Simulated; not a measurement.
Calculated with an electronic-structure code: RhO$_{2}$F$_{6}$, relaxation

input.yaml:

```yaml
crystal:
  lattice:
    - [4.990155, 0.0, 0.0]
    - [1.065297, 4.929706, 0.0]
    - [0.030316, 1.006595, 4.94846]
  atoms:
    - { symbol: Rh, position: [0.0, 0.0, 0.0] }
    - { symbol: F, position: [0.08929, 0.23128, 0.68493] }
    - { symbol: F, position: [0.91071, 0.76872, 0.31507] }
    - { symbol: O, position: [0.5379, 0.57518, 0.55197] }
    - { symbol: O, position: [0.4621, 0.42482, 0.44803] }
    - { symbol: F, position: [0.22848, 0.6859, 0.90448] }
    - { symbol: F, position: [0.77152, 0.3141, 0.09552] }
    - { symbol: F, position: [0.29551, 0.05159, 0.19543] }
    - { symbol: F, position: [0.70449, 0.94841, 0.80457] }
kpoints:
  mp_grid: { grid: [4, 4, 4], shift: [0.5, 0.0, 0.0] }
magnetization:
  spin_polarized: false
scf:
  occupations: { method: fermi_dirac }
  lower_state_search: "off"
hamiltonian:
  pseudopotentials: { kind: paw }
  xc: pbe
basis:
  ecutwfc: 420
  fft_grid_basis: typed
relax:
  max_steps: 60
  cell: { p_target: 0.0 }
  f_tol: 0.03
output:
  forces: true
  stress: true
  eigenvalues: true
  populations: true
  elf: true
  write_potential: true
  volumetric_format: npy
  dos:
    e_range: [-12, 8]
    de: 0.05
    projected: { site_lists: { F: [F], O: [O], Rh: [Rh] } }
  write_density: true
  bader: false
checkpoint:
  read: saved_state
```

The command:

```bash
dft run input.yaml --threads 2 --pin off --max-ram 2560MiB --backend cpu --events-out ev --progress --plain --runs-dir out
```

Origin of the cell: a database entry, scaled a little.

The smearing width isn't typed, so it takes its default of 0.1 eV.

The saved state is a converged single point of the same cell.

Steps («new basis» is an SCF on plane waves selected anew at the same cell):

```json
{"step": "1", "ΔF (meV/atom)": "0.0", "max force component (eV/Å)": "2.049", "P (GPa)": "1.83", "volume (Å³)": "121.73", "SCF iterations": "7", "step was": "accepted"}
{"step": "3", "ΔF (meV/atom)": "-6.0", "max force component (eV/Å)": "0.154", "P (GPa)": "0.03", "volume (Å³)": "124.95", "SCF iterations": "11", "step was": "rejected"}
{"step": "5", "ΔF (meV/atom)": "-14.9", "max force component (eV/Å)": "0.094", "P (GPa)": "0.05", "volume (Å³)": "126.59", "SCF iterations": "11", "step was": "accepted"}
{"step": "7", "ΔF (meV/atom)": "-15.1", "max force component (eV/Å)": "0.011", "P (GPa)": "0.02", "volume (Å³)": "126.96", "SCF iterations": "10", "step was": "accepted"}
{"step": "9", "ΔF (meV/atom)": "-19.5", "max force component (eV/Å)": "0.003", "P (GPa)": "0.59", "volume (Å³)": "126.91", "SCF iterations": "12", "step was": "new basis"}
{"step": "11", "ΔF (meV/atom)": "-17.6", "max force component (eV/Å)": "0.008", "P (GPa)": "0.02", "volume (Å³)": "131.93", "SCF iterations": "10", "step was": "accepted"}
{"step": "13", "ΔF (meV/atom)": "-21.5", "max force component (eV/Å)": "0.027", "P (GPa)": "0.21", "volume (Å³)": "132.00", "SCF iterations": "12", "step was": "new basis"}
{"step": "15", "ΔF (meV/atom)": "-20.6", "max force component (eV/Å)": "0.120", "P (GPa)": "0.06", "volume (Å³)": "133.93", "SCF iterations": "11", "step was": "accepted"}
{"step": "17", "ΔF (meV/atom)": "-20.4", "max force component (eV/Å)": "0.009", "P (GPa)": "0.01", "volume (Å³)": "134.57", "SCF iterations": "8", "step was": "accepted"}
{"step": "19", "ΔF (meV/atom)": "-22.1", "max force component (eV/Å)": "0.006", "P (GPa)": "0.03", "volume (Å³)": "135.38", "SCF iterations": "10", "step was": "accepted"}
{"step": "21", "ΔF (meV/atom)": "-21.8", "max force component (eV/Å)": "0.006", "P (GPa)": "0.01", "volume (Å³)": "135.87", "SCF iterations": "15", "step was": "accepted"}
{"step": "23", "ΔF (meV/atom)": "-22.8", "max force component (eV/Å)": "0.002", "P (GPa)": "0.05", "volume (Å³)": "136.10", "SCF iterations": "11", "step was": "new basis"}
{"step": "25", "ΔF (meV/atom)": "-22.4", "max force component (eV/Å)": "0.016", "P (GPa)": "-0.01", "volume (Å³)": "137.16", "SCF iterations": "10", "step was": "accepted"}
{"step": "27", "ΔF (meV/atom)": "-22.8", "max force component (eV/Å)": "0.023", "P (GPa)": "0.03", "volume (Å³)": "137.95", "SCF iterations": "11", "step was": "accepted"}
{"step": "29", "ΔF (meV/atom)": "-23.4", "max force component (eV/Å)": "0.009", "P (GPa)": "0.04", "volume (Å³)": "138.05", "SCF iterations": "11", "step was": "new basis"}
{"step": "31", "ΔF (meV/atom)": "-23.2", "max force component (eV/Å)": "0.003", "P (GPa)": "0.00", "volume (Å³)": "138.48", "SCF iterations": "13", "step was": "accepted"}
{"step": "33", "ΔF (meV/atom)": "-23.3", "max force component (eV/Å)": "0.005", "P (GPa)": "0.00", "volume (Å³)": "138.99", "SCF iterations": "11", "step was": "accepted"}
{"step": "35", "ΔF (meV/atom)": "-23.4", "max force component (eV/Å)": "0.003", "P (GPa)": "0.01", "volume (Å³)": "139.42", "SCF iterations": "11", "step was": "accepted"}
{"step": "37", "ΔF (meV/atom)": "-23.5", "max force component (eV/Å)": "0.004", "P (GPa)": "0.02", "volume (Å³)": "139.85", "SCF iterations": "11", "step was": "accepted"}
{"step": "39", "ΔF (meV/atom)": "-23.5", "max force component (eV/Å)": "0.004", "P (GPa)": "0.01", "volume (Å³)": "140.42", "SCF iterations": "11", "step was": "accepted"}
{"step": "41", "ΔF (meV/atom)": "-23.6", "max force component (eV/Å)": "0.007", "P (GPa)": "0.00", "volume (Å³)": "140.79", "SCF iterations": "10", "step was": "accepted"}
{"step": "43", "ΔF (meV/atom)": "-23.9", "max force component (eV/Å)": "0.008", "P (GPa)": "0.02", "volume (Å³)": "141.10", "SCF iterations": "11", "step was": "new basis"}
{"step": "45", "ΔF (meV/atom)": "-23.9", "max force component (eV/Å)": "0.004", "P (GPa)": "0.01", "volume (Å³)": "141.42", "SCF iterations": "10", "step was": "new basis"}
```

Step 1, with forces in eV/Å:

```xyz
9
Lattice="4.990 0.000 0.000 1.065 4.930 0.000 0.030 1.007 4.948" Properties=species:S:1:pos:R:3:forces:R:3 pbc="T T T" step=1
Rh    0.000    0.000    0.000    0.000    0.000    0.000
F     0.713    1.830    3.389   -0.117   -0.106    0.165
F     5.373    4.107    1.559    0.117    0.106   -0.165
O     3.314    3.391    2.731    1.193    2.049    1.055
O     2.772    2.545    2.217   -1.193   -2.049   -1.055
F     1.898    4.292    4.476   -0.127    0.171    0.093
F     4.188    1.645    0.473    0.127   -0.171   -0.093
F     1.536    0.451    0.967   -0.028    0.000   -0.049
F     4.550    5.485    3.981    0.028    0.000    0.049
```

Step 2, with forces in eV/Å:

```xyz
9
Lattice="5.094 0.039 0.031 1.126 5.064 0.005 0.069 1.031 5.011" Properties=species:S:1:pos:R:3:forces:R:3 pbc="T T T" step=2
Rh    0.000    0.000    0.000    0.000    0.000    0.000
F     0.742    1.846    3.451   -0.066   -0.109    0.129
F     5.548    4.288    1.596    0.066    0.109   -0.129
O     3.364    3.593    2.690   -0.799   -1.640   -0.640
O     2.926    2.541    2.357    0.799    1.640    0.640
F     1.990    4.452    4.549   -0.076    0.136    0.027
F     4.299    1.682    0.497    0.076   -0.136   -0.027
F     1.540    0.462    0.951    0.006   -0.013   -0.001
F     4.749    5.672    4.096   -0.006    0.013    0.001
```

Step 4, with forces in eV/Å:

```xyz
9
Lattice="5.103 0.046 0.039 1.135 5.001 0.034 0.079 1.045 5.003" Properties=species:S:1:pos:R:3:forces:R:3 pbc="T T T" step=4
Rh    0.000    0.000    0.000    0.000    0.000    0.000
F     0.755    1.829    3.440   -0.013    0.047   -0.030
F     5.562    4.264    1.636    0.013   -0.047    0.030
O     3.336    3.589    2.663   -0.270   -0.525   -0.219
O     2.981    2.504    2.413    0.270    0.525    0.219
F     1.988    4.409    4.551   -0.005   -0.085    0.031
F     4.329    1.683    0.524    0.005    0.085   -0.031
F     1.551    0.440    0.945    0.051   -0.007    0.032
F     4.766    5.653    4.131   -0.051    0.007   -0.032
```

Step 6, with forces in eV/Å:

```xyz
9
Lattice="5.108 0.053 0.003 1.143 4.943 -0.025 0.045 0.981 5.017" Properties=species:S:1:pos:R:3:forces:R:3 pbc="T T T" step=6
Rh    0.000    0.000    0.000    0.000    0.000    0.000
F     0.720    1.750    3.445    0.010    0.005    0.016
F     5.576    4.227    1.551   -0.010   -0.005   -0.016
O     3.209    3.558    2.593    0.042   -0.056   -0.053
O     3.088    2.419    2.402   -0.042    0.056    0.053
F     1.889    4.255    4.490   -0.009   -0.018    0.033
F     4.407    1.722    0.506    0.009    0.018   -0.033
F     1.580    0.366    0.938    0.003    0.002   -0.024
F     4.716    5.611    4.058   -0.003   -0.002    0.024
```

Step 9, with forces in eV/Å:

```xyz
9
Lattice="5.110 0.050 0.017 1.140 4.947 -0.012 0.058 0.992 5.029" Properties=species:S:1:pos:R:3:forces:R:3 pbc="T T T" step=9
Rh    0.000    0.000    0.000    0.000    0.000    0.000
F     0.738    1.750    3.453    0.002    0.001   -0.001
F     5.570    4.239    1.580   -0.002   -0.001    0.001
O     3.238    3.563    2.599   -0.003   -0.002    0.000
O     3.069    2.426    2.434    0.003    0.002    0.000
F     1.905    4.267    4.533    0.000   -0.001    0.001
F     4.403    1.722    0.500    0.000    0.001   -0.001
F     1.578    0.378    0.934    0.003    0.000    0.001
F     4.730    5.610    4.099   -0.003    0.000   -0.001
```

Step 10, with forces in eV/Å:

```xyz
9
Lattice="5.186 0.081 0.022 1.187 4.956 -0.007 0.070 0.997 5.076" Properties=species:S:1:pos:R:3:forces:R:3 pbc="T T T" step=10
Rh    0.000    0.000    0.000    0.000    0.000    0.000
F     0.763    1.758    3.509    0.005    0.006   -0.007
F     5.680    4.275    1.583   -0.005   -0.006    0.007
O     3.297    3.587    2.623    0.007    0.008    0.011
O     3.146    2.446    2.468   -0.007   -0.008   -0.011
F     1.962    4.283    4.579   -0.001   -0.009   -0.003
F     4.480    1.751    0.512    0.001    0.009    0.003
F     1.577    0.368    0.943   -0.011   -0.003   -0.009
F     4.865    5.665    4.149    0.011    0.003    0.009
```

Step 13, with forces in eV/Å:

```xyz
9
Lattice="5.215 0.095 0.039 1.207 4.973 -0.019 0.090 0.984 5.107" Properties=species:S:1:pos:R:3:forces:R:3 pbc="T T T" step=13
Rh    0.000    0.000    0.000    0.000    0.000    0.000
F     0.792    1.749    3.545    0.000   -0.004    0.003
F     5.720    4.304    1.582    0.000    0.004   -0.003
O     3.324    3.598    2.635    0.006    0.027    0.019
O     3.187    2.454    2.492   -0.006   -0.027   -0.019
F     1.989    4.283    4.590    0.000    0.003   -0.004
F     4.523    1.769    0.537    0.000   -0.003    0.004
F     1.579    0.350    0.946   -0.004    0.001   -0.001
F     4.933    5.702    4.181    0.004   -0.001    0.001
```

Step 14, with forces in eV/Å:

```xyz
9
Lattice="5.259 0.165 0.044 1.286 4.958 -0.052 0.108 0.944 5.132" Properties=species:S:1:pos:R:3:forces:R:3 pbc="T T T" step=14
Rh    0.000    0.000    0.000    0.000    0.000    0.000
F     0.826    1.709    3.579    0.008   -0.010   -0.008
F     5.827    4.358    1.545   -0.008    0.010    0.008
O     3.370    3.607    2.642    0.025   -0.014   -0.003
O     3.284    2.460    2.481   -0.025    0.014    0.003
F     2.059    4.219    4.570    0.000    0.008    0.004
F     4.594    1.848    0.553    0.000   -0.008   -0.004
F     1.581    0.319    0.955   -0.012    0.000   -0.018
F     5.072    5.747    4.168    0.012    0.000    0.018
```

Step 15, with forces in eV/Å:

```xyz
9
Lattice="5.309 0.178 0.085 1.310 4.960 -0.014 0.152 0.974 5.127" Properties=species:S:1:pos:R:3:forces:R:3 pbc="T T T" step=15
Rh    0.000    0.000    0.000    0.000    0.000    0.000
F     0.877    1.728    3.570    0.002   -0.009   -0.001
F     5.894    4.384    1.627   -0.002    0.009    0.001
O     3.442    3.628    2.678    0.022    0.120    0.011
O     3.330    2.484    2.519   -0.022   -0.120   -0.011
F     2.121    4.247    4.607    0.000    0.003    0.002
F     4.651    1.865    0.590    0.000   -0.003   -0.002
F     1.585    0.317    0.951   -0.027   -0.002   -0.013
F     5.186    5.795    4.246    0.027    0.002    0.013
```

Step 16, with forces in eV/Å:

```xyz
9
Lattice="5.275 0.154 0.064 1.279 4.974 -0.028 0.126 0.968 5.147" Properties=species:S:1:pos:R:3:forces:R:3 pbc="T T T" step=16
Rh    0.000    0.000    0.000    0.000    0.000    0.000
F     0.850    1.719    3.589    0.002   -0.001    0.000
F     5.830    4.377    1.593   -0.002    0.001    0.000
O     3.405    3.620    2.669   -0.005    0.036    0.004
O     3.275    2.477    2.513    0.005   -0.036   -0.004
F     2.073    4.257    4.620   -0.001    0.015    0.000
F     4.607    1.839    0.562    0.001   -0.015    0.000
F     1.580    0.327    0.954   -0.006   -0.002   -0.003
F     5.100    5.770    4.228    0.006    0.002    0.003
```

Step 25, with forces in eV/Å:

```xyz
9
Lattice="5.360 0.256 0.112 1.397 4.980 -0.022 0.195 0.961 5.202" Properties=species:S:1:pos:R:3:forces:R:3 pbc="T T T" step=25
Rh    0.000    0.000    0.000    0.000    0.000    0.000
F     0.946    1.693    3.648   -0.004    0.000    0.001
F     6.006    4.504    1.644    0.004    0.000   -0.001
O     3.513    3.674    2.719    0.008   -0.016    0.010
O     3.439    2.523    2.573   -0.008    0.016   -0.010
F     2.226    4.243    4.682    0.001    0.002    0.001
F     4.726    1.954    0.610   -0.001   -0.002   -0.001
F     1.582    0.296    0.960   -0.004   -0.003   -0.001
F     5.370    5.901    4.332    0.004    0.003    0.001
```

Step 27, with forces in eV/Å:

```xyz
9
Lattice="5.387 0.293 0.128 1.440 4.980 -0.019 0.219 0.959 5.219" Properties=species:S:1:pos:R:3:forces:R:3 pbc="T T T" step=27
Rh    0.000    0.000    0.000    0.000    0.000    0.000
F     0.976    1.685    3.665    0.000    0.000   -0.001
F     6.070    4.548    1.664    0.000    0.000    0.001
O     3.562    3.691    2.741    0.000    0.023    0.002
O     3.485    2.542    2.587    0.000   -0.023   -0.002
F     2.281    4.236    4.702    0.000    0.003    0.000
F     4.766    1.997    0.627    0.000   -0.003    0.000
F     1.583    0.285    0.961    0.006    0.001    0.003
F     5.463    5.948    4.368   -0.006   -0.001   -0.003
```

Step 45, with forces in eV/Å:

```xyz
9
Lattice="5.499 0.409 0.240 1.577 4.992 0.054 0.354 1.007 5.288" Properties=species:S:1:pos:R:3:forces:R:3 pbc="T T T" step=45
Rh    0.000    0.000    0.000    0.000    0.000    0.000
F     1.140    1.712    3.738    0.002    0.001   -0.003
F     6.291    4.696    1.845   -0.002   -0.001    0.003
O     3.738    3.780    2.859    0.000   -0.001   -0.002
O     3.692    2.628    2.724    0.000    0.001    0.002
F     2.527    4.285    4.851    0.001   -0.003    0.000
F     4.903    2.123    0.732   -0.001    0.003    0.000
F     1.582    0.265    0.970   -0.004    0.001   -0.004
F     5.848    6.143    4.613    0.004   -0.001    0.004
```

- Free energy lowered by: 23.9 meV/atom
- Volume change: 16.17 %
- Final pressure: 0.01 GPa
- Relaxation steps listed: 45

Caveats: no moments, though an odd count or open d shells may carry them; the database entry stands far from equilibrium and may be faulty; the k mesh is coarse if the cell is a metal; the relaxation held the start's symmetry, so the end may be a saddle point.

Time: 160 s of wall time on 2 CPU thread(s) of a shared host, from a saved density.
